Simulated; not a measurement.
A 4-atom cell of SrAlGeH (P3m1) from a materials database, relaxed with r2SCAN. The symmetry is P3m1 (No. 156, trigonal); conventional cell a = 4.241 Å, c = 4.983 Å, 19.41 Å³ an atom. Sr is surrounded by 3 H at 2.51 Å and 6 Ge at 3.29–3.71 Å; Al is surrounded by 1 H at 1.73 Å and 3 Ge at 2.50 Å; Ge is surrounded by 3 Al at 2.50 Å and 6 Sr at 3.29–3.71 Å; H is surrounded by 1 Al at 1.73 Å and 3 Sr at 2.51 Å.

The axes x, y and z are those of this cell:
```xyz
4
Lattice="4.2413 0.0000 0.0000 -2.1206 3.6731 0.0000 0.0000 0.0000 4.9830" Properties=species:S:1:pos:R:3 pbc="T T T"
Sr    0.0000    2.4487    0.0011
Al    0.0000    0.0000    2.2821
Ge    2.1206    1.2244    2.7899
H     0.0000    0.0000    0.5537
```

Unstrained: The PBE gap is indirect, 0.690 eV (k = (-0.026, 0.005, 0.497) to k = (0, 0.453, 0.161)), below the direct gap of 1.318 eV at M. The r2SCAN gap is indirect, 1.008 eV (k = (-0.026, 0.005, 0.497) to k = (0, 0.453, 0.161)), below the direct gap of 1.574 eV at M. HSE06 gives an indirect gap of 1.205 eV, from k = (-0.026, 0.005, 0.497) to k = (0, 0.453, 0.161); the least direct gap is 1.772 eV at M. Meshes: PBE 12×12×6, r2SCAN 12×12×6, HSE06 6×6×4. Strains are changes of length per length, and xy shears are angles. After each strain the atoms were relaxed again with r2SCAN within the symmetry that the strain leaves, so tilts or polar shifts that break it weren't tested; points keep the names that they have in the unstrained zone. (Simulation; spin polarisation is off.)

Problem. Estimate what biaxial -0.35 % in x and y, z held does to the gap.

Solution. PBE: the gap goes from 0.690 to 0.704 eV (+0.014 eV); the edges go from (-0.026, 0.005, 0.497) → (0, 0.453, 0.161) to (-0.029, 0.013, -1/2) → (0, 0.453, 0.161). r2SCAN: the gap goes from 1.008 to 1.025 eV (+0.017 eV); the edges go from (-0.026, 0.005, 0.497) → (0, 0.453, 0.161) to (-0.029, 0.013, -1/2) → (0, 0.453, 0.161). HSE06: the gap goes from 1.205 to 1.221 eV (+0.016 eV); the edges go from (-0.026, 0.005, 0.497) → (0, 0.453, 0.161) to (-0.029, 0.013, -1/2) → (0, 0.453, 0.161). The r2SCAN energy rises by 0.2 meV an atom.

Problem. Estimate what xy shear, engineering strain (angle) +5.36 % does to the gap.

Solution. PBE: the gap goes from 0.690 to 0.430 eV (-0.260 eV); the edges go from (-0.026, 0.005, 0.497) → (0, 0.453, 0.161) to A → (0.453, -0.454, 0.182). r2SCAN: the gap goes from 1.008 to 0.730 eV (-0.278 eV); the edges go from (-0.026, 0.005, 0.497) → (0, 0.453, 0.161) to A → (0.453, -0.454, 0.182). HSE06: the gap goes from 1.205 to 0.903 eV (-0.302 eV); the edges go from (-0.026, 0.005, 0.497) → (0, 0.453, 0.161) to A → (0.453, -0.454, 0.182). The r2SCAN energy rises by 9.4 meV an atom.

Problem. Apply isotropic -0.34 % on every length. How far does the gap move, against the unstrained cell?

Solution. PBE: the gap goes from 0.690 to 0.696 eV (+0.006 eV); the edges go from (-0.026, 0.005, 0.497) → (0, 0.453, 0.161) to (-0.026, 0.013, -1/2) → (0, 0.453, 0.161). r2SCAN: the gap goes from 1.008 to 1.015 eV (+0.007 eV); the edges go from (-0.026, 0.005, 0.497) → (0, 0.453, 0.161) to (-0.026, 0.013, -1/2) → (0, 0.453, 0.161). HSE06: the gap goes from 1.205 to 1.212 eV (+0.007 eV); the edges go from (-0.026, 0.005, 0.497) → (0, 0.453, 0.161) to (-0.026, 0.013, -1/2) → (0, 0.453, 0.161). The r2SCAN energy rises by 0.4 meV an atom.

Problem. Apply uniaxial -2.04 % along y, other directions held. How far does the gap move, against the unstrained cell?

Solution. PBE: the gap goes from 0.690 to 0.630 eV (-0.060 eV); the edges go from (-0.026, 0.005, 0.497) → (0, 0.453, 0.161) to (0, -0.016, -0.492) → (0, 0.453, 0.169). r2SCAN: the gap goes from 1.008 to 0.945 eV (-0.063 eV); the edges go from (-0.026, 0.005, 0.497) → (0, 0.453, 0.161) to A → (0, 0.453, 0.169). HSE06: the gap goes from 1.205 to 1.121 eV (-0.084 eV); the edges go from (-0.026, 0.005, 0.497) → (0, 0.453, 0.161) to A → (0, 0.453, 0.169). The r2SCAN energy rises by 3.7 meV an atom.

Spin-orbit coupling is left out.

Where an edge lies off the special points, it is a point of the mesh or the k point where a search put PBE's edge or least direct gap, reused for the other functionals, whose own edges may lie a little apart.

Coordinates of k points refer to the reciprocal vectors of the primitive cell of the runs.

The meshes of the hybrids are coarse, so their gaps aren't converged to the digits shown.

Wall-clock times with 4 atoms in the input: PBE single point (5 runs), 6.7 to 26 s each; r2SCAN single point (5 runs), 14 to 58 s each; HSE06 single point (5 runs), 72 s to 2.2 min each. They ran on 4 threads of Arm Neoverse V1. Launch command: `dft run input.yaml --threads 4 --pin off --max-ram 4608MiB --backend cpu --events-out ev --progress --plain --runs-dir out`. The times give a sense of scale, and aren't a controlled comparison. The hosts were shared, so the times are rough. The program was a development build.
